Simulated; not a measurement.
## Relaxing WF6

Method: DFT PBE, scalar-relativistic, plane waves, PAW. Cutoff 420 eV, Γ-centred k mesh, Gaussian smearing, no spin polarisation in the final step.

The start is a database structure of WF6, space group Pnma (No. 62).

```
CELL_PARAMETERS angstrom
9.38513 0.00000 0.00000
0.00000 8.53872 0.00000
0.00000 0.00000 4.96241
ATOMIC_POSITIONS crystal
W 0.37213 0.75000 0.58301
W 0.12787 0.25000 0.08301
W 0.62787 0.25000 0.41699
W 0.87213 0.75000 0.91699
F 0.74086 0.40338 0.57076
F 0.75914 0.59662 0.07076
F 0.25914 0.90338 0.42924
F 0.24086 0.09662 0.92924
F 0.98776 0.75000 0.21923
F 0.51224 0.25000 0.71923
F 0.01224 0.25000 0.78077
F 0.48776 0.75000 0.28077
F 0.75623 0.75000 0.61440
F 0.74377 0.25000 0.11440
F 0.24377 0.25000 0.38560
F 0.25623 0.75000 0.88560
F 0.98556 0.90273 0.76132
F 0.51444 0.09727 0.26132
F 0.01444 0.40273 0.23868
F 0.48556 0.59727 0.73868
F 0.01444 0.09727 0.23868
F 0.48556 0.90273 0.73868
F 0.98556 0.59727 0.76132
F 0.51444 0.40273 0.26132
F 0.75914 0.90338 0.07076
F 0.74086 0.09662 0.57076
F 0.24086 0.40338 0.92924
F 0.25914 0.59662 0.42924
```

Steps on the 4×4×6 mesh (28 atoms). 11 of 26 steps are shown, and the free energy counts from the last. Trial steps that were taken back and renewals of the plane-wave basis can be among the rows.

| step | ΔF (meV/atom) | V (Å³/atom) | P (GPa) | largest force component (eV/Å) |
| --- | --- | --- | --- | --- |
| 1 | 24.0 | 14.20 | 2.36 | 0.015 |
| 3 | 20.0 | 15.37 | -0.16 | 0.051 |
| 6 | 10.6 | 15.45 | 1.18 | 0.008 |
| 8 | 15.7 | 17.07 | 0.23 | 0.034 |
| 10 | 15.9 | 17.10 | -0.04 | 0.010 |
| 12 | 3.4 | 17.39 | 0.28 | 0.011 |
| 15 | 7.4 | 18.25 | 0.00 | 0.004 |
| 17 | 0.8 | 18.26 | 0.19 | 0.003 |
| 19 | 3.4 | 18.95 | 0.02 | 0.011 |
| 21 | 0.2 | 18.95 | 0.09 | 0.004 |
| 26 | 0.0 | 19.56 | 0.03 | 0.001 |

A final relaxation ran on a 4×4×4 mesh. The relaxed crystal, Pnma (No. 62):

```cif
data_structure
_symmetry_space_group_name_H-M 'Pnma'
_symmetry_Int_Tables_number 62
_cell_length_a 10.4517
_cell_length_b 9.4880
_cell_length_c 5.5232
_cell_angle_alpha 90.000
_cell_angle_beta 90.000
_cell_angle_gamma 90.000
_cell_volume 547.71
loop_
_atom_site_label
_atom_site_type_symbol
_atom_site_symmetry_multiplicity
_atom_site_Wyckoff_symbol
_atom_site_fract_x
_atom_site_fract_y
_atom_site_fract_z
_atom_site_occupancy
W1 W 4 c 0.36457 0.75000 0.56723 1
F1 F 8 d 0.73685 0.38840 0.57196 1
F2 F 4 c 0.96860 0.75000 0.20482 1
F3 F 4 c 0.76005 0.75000 0.66103 1
F4 F 8 d 0.96629 0.88792 0.79281 1
```

* Volume per atom: 19.6 Å³
* Density: 3.6 g/cm³
* Energy over the elements: -2.724 eV/atom
* Gap on the 4×4×4 mesh: 5.17 eV

Formation energies are uncorrected and refer to the elements' standard structures at the same level (F₂ as a molecule).

The final run used a 4×4×4 mesh on its 28-atom cell and 0.02 eV smearing. No dispersion correction is applied, so the spacing between layers, chains or molecules is poorly fixed, and with it the volume and density. Spin–orbit coupling is left out.

Symmetry constrained the relaxation, so the result can be a saddle point.

Cost: 3 runs of about 100 core-minutes in all, on Intel Xeon Platinum 8488C (Sapphire Rapids) (shared hosts).